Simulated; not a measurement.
**ZrS2: a point defect seen from the nuclei (Si on a Zr site)**

Aim: the field gradients at and around a point defect: Si on a Zr site in ZrS2, cell charge 0. The cell is a supercell built from a computed entry of the Materials Project. Planned: a single point, then a relaxation, then r2SCAN.

Method: DFT, PBE, plane-wave PAW, default files, scalar-relativistic, as far as a step names no other.

1 further run of the same task is left out (it didn't finish).

## Step 1: The system as given

It takes space group P-3m1 (No. 164, trigonal). Conventional cell: a = 11.074 Å, b = 11.074 Å, c = 12.082 Å, α = 90.00°, β = 90.00°, γ = 120.00°. Si (site symmetry -3m) has 6 S at 2.57 Å as nearest neighbours. Around Zr (site symmetry -3m) lie 6 S at 2.57 Å. Zr (site symmetry 2) has 6 S at 2.57 Å as nearest neighbours. Zr (site symmetry 3m) is surrounded by 6 S at 2.57 Å. Around S (site symmetry m) lie 3 Zr at 2.57 Å. S (site symmetry m) has 1 Si at 2.57 Å and 2 Zr at 2.57 Å as nearest neighbours. Only part of the 12 independent sites is listed.

As a file:

```xyz
54
Lattice="11.0741 0.0000 0.0000 -5.5371 9.5905 0.0000 0.0000 0.0000 12.0822" Properties=species:S:1:pos:R:3 pbc="T T T"
Si    0.0000    0.0000    0.0000
Zr    0.0000    0.0000    6.0411
Zr   -1.8457    3.1968    0.0000
Zr   -1.8457    3.1968    6.0411
Zr   -3.6914    6.3937    0.0000
Zr   -3.6914    6.3937    6.0411
Zr    3.6914    0.0000    0.0000
Zr    3.6914    0.0000    6.0411
Zr    1.8457    3.1968    0.0000
Zr    1.8457    3.1968    6.0411
Zr    0.0000    6.3937    0.0000
Zr    0.0000    6.3937    6.0411
Zr    7.3828    0.0000    0.0000
Zr    7.3828    0.0000    6.0411
Zr    5.5371    3.1968    0.0000
Zr    5.5371    3.1968    6.0411
Zr    3.6914    6.3937    0.0000
Zr    3.6914    6.3937    6.0411
S     1.8457    1.0656    4.6038
S     1.8457    1.0656   10.6449
S     0.0000    4.2624    4.6038
S     0.0000    4.2624   10.6449
S    -1.8457    7.4593    4.6038
S    -1.8457    7.4593   10.6449
S     5.5371    1.0656    4.6038
S     5.5371    1.0656   10.6449
S     3.6914    4.2624    4.6038
S     3.6914    4.2624   10.6449
S     1.8457    7.4593    4.6038
S     1.8457    7.4593   10.6449
S     9.2285    1.0656    4.6038
S     9.2285    1.0656   10.6449
S     7.3828    4.2624    4.6038
S     7.3828    4.2624   10.6449
S     5.5371    7.4593    4.6038
S     5.5371    7.4593   10.6449
S     0.0000    2.1312    1.4372
S     0.0000    2.1312    7.4783
S    -1.8457    5.3281    1.4372
S    -1.8457    5.3281    7.4783
S    -3.6914    8.5249    1.4372
S    -3.6914    8.5249    7.4783
S     3.6914    2.1312    1.4372
S     3.6914    2.1312    7.4783
S     1.8457    5.3281    1.4372
S     1.8457    5.3281    7.4783
S     0.0000    8.5249    1.4372
S     0.0000    8.5249    7.4783
S     7.3828    2.1312    1.4372
S     7.3828    2.1312    7.4783
S     5.5371    5.3281    1.4372
S     5.5371    5.3281    7.4783
S     3.6914    8.5249    1.4372
S     3.6914    8.5249    7.4783
```

Atom 1 of the input is the impurity.

## Step 2: First run, atoms as given

Contents of input.yaml:

```yaml
crystal:
  lattice:
    - [11.0741476494, 0.0, 0.0]
    - [-5.5370738247, 9.5904931896, 0.0]
    - [0.0, 0.0, 12.08215402]
  atoms:
    - { symbol: Si, position: [0.0, 0.0, 0.0] }
    - { symbol: Zr, position: [0.0, 0.0, 0.5] }
    - { symbol: Zr, position: [0.0, 0.3333333333, 0.0] }
    - { symbol: Zr, position: [0.0, 0.3333333333, 0.5] }
    - { symbol: Zr, position: [0.0, 0.6666666667, 0.0] }
    - { symbol: Zr, position: [0.0, 0.6666666667, 0.5] }
    - { symbol: Zr, position: [0.3333333333, 0.0, 0.0] }
    - { symbol: Zr, position: [0.3333333333, 0.0, 0.5] }
    - { symbol: Zr, position: [0.3333333333, 0.3333333333, 0.0] }
    - { symbol: Zr, position: [0.3333333333, 0.3333333333, 0.5] }
    - { symbol: Zr, position: [0.3333333333, 0.6666666667, 0.0] }
    - { symbol: Zr, position: [0.3333333333, 0.6666666667, 0.5] }
    - { symbol: Zr, position: [0.6666666667, 0.0, 0.0] }
    - { symbol: Zr, position: [0.6666666667, 0.0, 0.5] }
    - { symbol: Zr, position: [0.6666666667, 0.3333333333, 0.0] }
    - { symbol: Zr, position: [0.6666666667, 0.3333333333, 0.5] }
    - { symbol: Zr, position: [0.6666666667, 0.6666666667, 0.0] }
    - { symbol: Zr, position: [0.6666666667, 0.6666666667, 0.5] }
    - { symbol: S, position: [0.2222222222, 0.1111111111, 0.381045015] }
    - { symbol: S, position: [0.2222222222, 0.1111111111, 0.881045015] }
    - { symbol: S, position: [0.2222222222, 0.4444444444, 0.381045015] }
    - { symbol: S, position: [0.2222222222, 0.4444444444, 0.881045015] }
    - { symbol: S, position: [0.2222222222, 0.7777777778, 0.381045015] }
    - { symbol: S, position: [0.2222222222, 0.7777777778, 0.881045015] }
    - { symbol: S, position: [0.5555555556, 0.1111111111, 0.381045015] }
    - { symbol: S, position: [0.5555555556, 0.1111111111, 0.881045015] }
    - { symbol: S, position: [0.5555555556, 0.4444444444, 0.381045015] }
    - { symbol: S, position: [0.5555555556, 0.4444444444, 0.881045015] }
    - { symbol: S, position: [0.5555555556, 0.7777777778, 0.381045015] }
    - { symbol: S, position: [0.5555555556, 0.7777777778, 0.881045015] }
    - { symbol: S, position: [0.8888888889, 0.1111111111, 0.381045015] }
    - { symbol: S, position: [0.8888888889, 0.1111111111, 0.881045015] }
    - { symbol: S, position: [0.8888888889, 0.4444444444, 0.381045015] }
    - { symbol: S, position: [0.8888888889, 0.4444444444, 0.881045015] }
    - { symbol: S, position: [0.8888888889, 0.7777777778, 0.381045015] }
    - { symbol: S, position: [0.8888888889, 0.7777777778, 0.881045015] }
    - { symbol: S, position: [0.1111111111, 0.2222222222, 0.118954985] }
    - { symbol: S, position: [0.1111111111, 0.2222222222, 0.618954985] }
    - { symbol: S, position: [0.1111111111, 0.5555555556, 0.118954985] }
    - { symbol: S, position: [0.1111111111, 0.5555555556, 0.618954985] }
    - { symbol: S, position: [0.1111111111, 0.8888888889, 0.118954985] }
    - { symbol: S, position: [0.1111111111, 0.8888888889, 0.618954985] }
    - { symbol: S, position: [0.4444444444, 0.2222222222, 0.118954985] }
    - { symbol: S, position: [0.4444444444, 0.2222222222, 0.618954985] }
    - { symbol: S, position: [0.4444444444, 0.5555555556, 0.118954985] }
    - { symbol: S, position: [0.4444444444, 0.5555555556, 0.618954985] }
    - { symbol: S, position: [0.4444444444, 0.8888888889, 0.118954985] }
    - { symbol: S, position: [0.4444444444, 0.8888888889, 0.618954985] }
    - { symbol: S, position: [0.7777777778, 0.2222222222, 0.118954985] }
    - { symbol: S, position: [0.7777777778, 0.2222222222, 0.618954985] }
    - { symbol: S, position: [0.7777777778, 0.5555555556, 0.118954985] }
    - { symbol: S, position: [0.7777777778, 0.5555555556, 0.618954985] }
    - { symbol: S, position: [0.7777777778, 0.8888888889, 0.118954985] }
    - { symbol: S, position: [0.7777777778, 0.8888888889, 0.618954985] }
kpoints:
  mp_grid: { grid: [2, 2, 2] }
scf:
  occupations: { method: fermi_dirac, width: 0.01 }
hamiltonian:
  xc: pbe
  pseudopotentials: { kind: paw }
output:
  forces: true
  stress: true
  populations: true
  efg:
    quadrupole_moments_barn: { Zr: -0.176, S: -0.0694 }
    contact_densities: true
```

Run with:

```
dft run input.yaml --threads 4 --pin off --max-ram 8192MiB --backend cpu --events-out ev --progress --plain --runs-dir out
```

What it wrote:

```text
Warning: RAYON_NUM_THREADS=4 ignored (pool sized by the plan → 4); use --threads N
Zr: output.efg is read without spin–orbit coupling, which moves field gradients at and beside such atoms by some per cent and up to a factor of two; PAW files take it under magnetization.noncollinear and magnetization.spin_orbit
Engine: dft, aarch64-unknown-linux-gnu
Pseudopotentials: kind: paw
Pseudopotential: Si, paw, valence charge 4, recommended cutoff 420 eV (normal), Si.paw
Pseudopotential: Zr, paw, valence charge 12, recommended cutoff 420 eV (normal), Zr.paw
Pseudopotential: S, paw, valence charge 6, recommended cutoff 420 eV (normal), S.paw
Functional definition: PBE
  parameter kappa = 0.804
  parameter beta = 0.06672455060314922
  exchange = pbe_x(kappa = kappa, mu = beta*pi^2/3)
  correlation = pbe_c(beta = beta)
Crystal: 54 atoms, lattice volume = 1283.204 Å³
Basis set: ecut = 420 eV, 25067 PW (Γ), exchange–correlation on 150×150×162 points (8 copies of the dense FFT grid, shifted against one another)
Bands: 266, of which v1, the nominal top of the filled ones, is band 212 counted from 1 (211 counted from 0)
Symmetry: 12 space group operations
Space group: P-3m1 (ITA 164), of the structure as read, at distance tolerance 1.1e-4 Å
k-points: 4 of 8
Non-local potential: Si, projectors of the file, l = 0: 2, l = 1: 2, l = 2: 2
Non-local potential: Zr, projectors of the file, l = 0: 3, l = 1: 2, l = 2: 2, l = 3: 2
Non-local potential: S, projectors of the file, l = 0: 2, l = 1: 2, l = 2: 2
PAW form: soft (Blöchl's): semilocal exchange-correlation on the pseudo side does not see the compensation charge
PAW one-centre angular grid: Si, 110 points (default); XC on 64 Gauss nodes
PAW one-centre angular grid: Zr, 590 points (default); XC on 64 Gauss nodes
PAW one-centre angular grid: S, 110 points (default); XC on 64 Gauss nodes
Initial density: superposition of atomic densities (neutral atoms: chi_scale 0, normalization atom), corrected by the library's trained network
Initial wavefunctions: pseudopotential atomic-orbital guess
Functional: x = pbe(κ = 0.804, μ = 0.2195149727645171), c = pbe(β = 0.06672455060314922)
SCF iter   1: F=—  HF=-104314.452182 eV  |F-HF|=—  |Δ(HF+E_count)|=         —  Δρ=1.85e-3  dr2=1.13e-1  ethr=1.77e-3  ⟨swp⟩=6.0  Hψ=3973  notcnv=0  defer=137
preconditioner: auto → Resta (q_TF=auto, 2.268 Å⁻¹)  ε∞=7.0  [insulator: Δε(μ)=0.292 eV  Ē_g=7.206 eV  σ=0.010 eV  W_gap=1.00  n_scr=236 (ndim 8)  ℏωp=17.6 eV  f_vac=0.026  D(μ)=0.00/eV (n_scr^D=0)  ε∞_Penn≈7.0]
SCF iter   2: F=—  HF=-104314.425724 eV  |F-HF|=—  |Δ(HF+E_count)|=   2.65e-2  Δρ=1.01e-3  dr2=3.22e-2  ethr=2.67e-5  ⟨swp⟩=2.0  Hψ=2102  notcnv=0  defer=175
SCF iter   3: F=—  HF=-104314.421558 eV  |F-HF|=—  |Δ(HF+E_count)|=   4.17e-3  Δρ=2.62e-4  dr2=4.48e-3  ethr=7.60e-6  ⟨swp⟩=3.0  Hψ=1502  notcnv=0  defer=178
[... 3 lines left out ...]
SCF iter   7: F=—  HF=-104314.421919 eV  |F-HF|=—  |Δ(HF+E_count)|=   1.45e-3  Δρ=8.57e-6  dr2=1.93e-6  ethr=3.35e-9  ⟨swp⟩=2.2  Hψ=1515  notcnv=0  defer=175
SCF iter   8: F=—  HF=-104314.421919 eV  |F-HF|=—  |Δ(HF+E_count)|=   3.52e-7  Δρ=3.75e-6  dr2=4.08e-7  ethr=4.55e-10  ⟨swp⟩=2.0  Hψ=1461  notcnv=0  defer=175
SCF iter   9: F=-104314.421919 eV  HF=-104314.421919 eV  |F-HF|=1.43e-9  |Δ(HF+E_count)|=   3.89e-8  Δρ=1.14e-6  dr2=3.30e-8  ethr=2.36e-11  ⟨swp⟩=12.2  Hψ=4886  notcnv=0
SCF 1 converged in 9 iterations: F = -104314.421919 eV  dr2 = 3.30e-8
SCF converged after 9 iterations
Free energy (F): -104314.421919 eV
Harris-Foulkes:  -104314.421919 eV  (|F-HF|=1.43e-9)
Internal energy: -104314.421901 eV  (E = F + TS)
E sigma→0 (E₀):  -104314.421910 eV
Entropy (-TS):   -0.000019 eV (-0.000 meV/atom)
Fermi energy:    6.330482 eV
--- Per-component energies (eV) ---
[... 14 lines left out ...]
--- Forces (eV/Å), atoms counted from 1 ---
  atom   1  Si     0.00000000    -0.00000000     0.00000000
  atom   2  Zr     0.00000000     0.00000000     0.00000000
  atom   3  Zr    -0.03335892     0.05777935    -0.00000000
[... 67 lines left out ...]
  atom  29  S  V_zz =    -0.168315   η = 0.0905   by run symmetry: allowed   C_q = +0.2824 MHz
            electrostatic potential = -1633.455602 V   contact ρ = 19768.000169 e/Å³
  atom  30  S  V_zz =    -0.175439   η = 0.0643   by run symmetry: allowed   C_q = +0.2944 MHz
            electrostatic potential = -1633.454779 V   contact ρ = 19768.065088 e/Å³
  atom  31  S  V_zz =    -0.152992   η = 0.0556   by run symmetry: allowed   C_q = +0.2567 MHz
            electrostatic potential = -1633.466386 V   contact ρ = 19768.079278 e/Å³
  atom  32  S  V_zz =   +10.681464   η = 0.0608   by run symmetry: allowed   C_q = -17.9244 MHz
            electrostatic potential = -1633.239086 V   contact ρ = 19769.811984 e/Å³
  atom  33  S  V_zz =    -0.143831   η = 0.1972   by run symmetry: allowed   C_q = +0.2414 MHz
            electrostatic potential = -1633.458155 V   contact ρ = 19768.027385 e/Å³
  atom  34  S  V_zz =    -0.273427   η = 0.2641   by run symmetry: allowed   C_q = +0.4588 MHz
            electrostatic potential = -1633.411448 V   contact ρ = 19768.071111 e/Å³
  atom  35  S  V_zz =    -0.152992   η = 0.0556   by run symmetry: allowed   C_q = +0.2567 MHz
            electrostatic potential = -1633.466386 V   contact ρ = 19768.079278 e/Å³
  atom  36  S  V_zz =   +10.681464   η = 0.0608   by run symmetry: allowed   C_q = -17.9244 MHz
            electrostatic potential = -1633.239086 V   contact ρ = 19769.811984 e/Å³
  atom  37  S  V_zz =   +10.681464   η = 0.0608   by run symmetry: allowed   C_q = -17.9244 MHz
            electrostatic potential = -1633.239086 V   contact ρ = 19769.811984 e/Å³
  atom  38  S  V_zz =    -0.152992   η = 0.0556   by run symmetry: allowed   C_q = +0.2567 MHz
            electrostatic potential = -1633.466386 V   contact ρ = 19768.079278 e/Å³
  atom  39  S  V_zz =    -0.273427   η = 0.2641   by run symmetry: allowed   C_q = +0.4588 MHz
            electrostatic potential = -1633.411448 V   contact ρ = 19768.071111 e/Å³
  atom  40  S  V_zz =    -0.143831   η = 0.1972   by run symmetry: allowed   C_q = +0.2414 MHz
            electrostatic potential = -1633.458155 V   contact ρ = 19768.027385 e/Å³
  atom  41  S  V_zz =   +10.681464   η = 0.0608   by run symmetry: allowed   C_q = -17.9244 MHz
            electrostatic potential = -1633.239086 V   contact ρ = 19769.811984 e/Å³
  atom  42  S  V_zz =    -0.152992   η = 0.0556   by run symmetry: allowed   C_q = +0.2567 MHz
            electrostatic potential = -1633.466386 V   contact ρ = 19768.079278 e/Å³
  atom  43  S  V_zz =    -0.175439   η = 0.0643   by run symmetry: allowed   C_q = +0.2944 MHz
            electrostatic potential = -1633.454779 V   contact ρ = 19768.065088 e/Å³
  atom  44  S  V_zz =    -0.168315   η = 0.0905   by run symmetry: allowed   C_q = +0.2824 MHz
            electrostatic potential = -1633.455602 V   contact ρ = 19768.000169 e/Å³
  atom  45  S  V_zz =    -0.273427   η = 0.2641   by run symmetry: allowed   C_q = +0.4588 MHz
            electrostatic potential = -1633.411448 V   contact ρ = 19768.071111 e/Å³
  atom  46  S  V_zz =    -0.143831   η = 0.1972   by run symmetry: allowed   C_q = +0.2414 MHz
            electrostatic potential = -1633.458155 V   contact ρ = 19768.027385 e/Å³
  atom  47  S  V_zz =    -0.273427   η = 0.2641   by run symmetry: allowed   C_q = +0.4588 MHz
            electrostatic potential = -1633.411448 V   contact ρ = 19768.071111 e/Å³
  atom  48  S  V_zz =    -0.143831   η = 0.1972   by run symmetry: allowed   C_q = +0.2414 MHz
            electrostatic potential = -1633.458155 V   contact ρ = 19768.027385 e/Å³
  atom  49  S  V_zz =    -0.175439   η = 0.0643   by run symmetry: allowed   C_q = +0.2944 MHz
            electrostatic potential = -1633.454779 V   contact ρ = 19768.065088 e/Å³
  atom  50  S  V_zz =    -0.168315   η = 0.0905   by run symmetry: allowed   C_q = +0.2824 MHz
            electrostatic potential = -1633.455602 V   contact ρ = 19768.000169 e/Å³
  atom  51  S  V_zz =    -0.175439   η = 0.0643   by run symmetry: allowed   C_q = +0.2944 MHz
            electrostatic potential = -1633.454779 V   contact ρ = 19768.065088 e/Å³
  atom  52  S  V_zz =    -0.168315   η = 0.0905   by run symmetry: allowed   C_q = +0.2824 MHz
            electrostatic potential = -1633.455602 V   contact ρ = 19768.000169 e/Å³
  atom  53  S  V_zz =   +10.681464   η = 0.0608   by run symmetry: allowed   C_q = -17.9244 MHz
            electrostatic potential = -1633.239086 V   contact ρ = 19769.811984 e/Å³
  atom  54  S  V_zz =    -0.152992   η = 0.0556   by run symmetry: allowed   C_q = +0.2567 MHz
            electrostatic potential = -1633.466386 V   contact ρ = 19768.079278 e/Å³
--- Band table (eV) ---
[... 4 lines left out ...]
--- Löwdin populations: 54 sites ---
  site symbol       q [e]
[... 54 lines left out ...]
  spilling = 0.005723 (of n_electrons = 424.000000)
```

It took 47 s on 4 threads of Arm Neoverse V2, shared host; peak memory 6.3 GiB.

At the end: gap on the mesh 0.17 eV, largest force 1.177 eV/Å, pressure -0.2 GPa.

Like atoms gathered into sites: 11 of 12, those nearest the defect, the farthest of each element and the two largest gradients.

| site | atoms | distance from the defect (Å) | V_zz (10²¹ V/m²) | η | C_Q (MHz) |
| --- | --- | --- | --- | --- | --- |
| Si | 1 | 0.00 | -1.05 | 0.00 | – |
| S20 | 20, 32, 36, 37, … | 2.57 | 10.68 | 0.06 | -17.9 (³³S) |
| Zr3 | 3, 5, 7, 9, … | 3.69 | -0.37 | 0.87 | 1.57 (⁹¹Zr) |
| S22 | 22, 24, 30, 43, … | 4.50 | -0.18 | 0.06 | 0.294 (³³S) |
| S19 | 19, 31, 35, 38, … | 5.07 | -0.15 | 0.06 | 0.257 (³³S) |
| S26 | 26, 28, 34, 39, … | 5.82 | -0.27 | 0.26 | 0.459 (³³S) |
| Zr2 | 2 | 6.04 | -0.39 | 0.00 | 1.67 (⁹¹Zr) |
| S21 | 21, 23, 29, 44, … | 6.27 | -0.17 | 0.09 | 0.282 (³³S) |
| Zr11 | 11, 15 | 6.39 | -0.38 | 0.00 | 1.64 (⁹¹Zr) |
| S25 | 25, 27, 33, 40, … | 7.28 | -0.14 | 0.20 | 0.241 (³³S) |
| Zr12 | 12, 16 | 8.80 | -0.40 | 0.00 | 1.71 (⁹¹Zr) |

C_Q = eQV_zz/h, which is 24.18 MHz for Q = 1 b and V_zz = 10²¹ V/m²; η = (V_xx − V_yy)/V_zz. Q values from Pyykkö, Mol. Phys. 116, 1328 (2018). A dash under C_Q marks elements without a common quadrupolar isotope.

Direction of the V_zz axis (Cartesian unit vector):

```
site  atom      x      y      z
  Si     1   0.00   0.00   1.00
 Zr2     2   0.00   0.00   1.00
 Zr3     3  -0.26  -0.15   0.95
 Zr4     4   0.05   0.03   1.00
Zr11    11   0.00   0.00   1.00
Zr12    12   0.00   0.00   1.00
 S19    19   0.04   0.03   1.00
 S20    20   0.78   0.45  -0.44
 S21    21   0.00  -0.16   0.99
 S22    22   0.00  -0.67   0.74
```

[end of part 1 of 3]
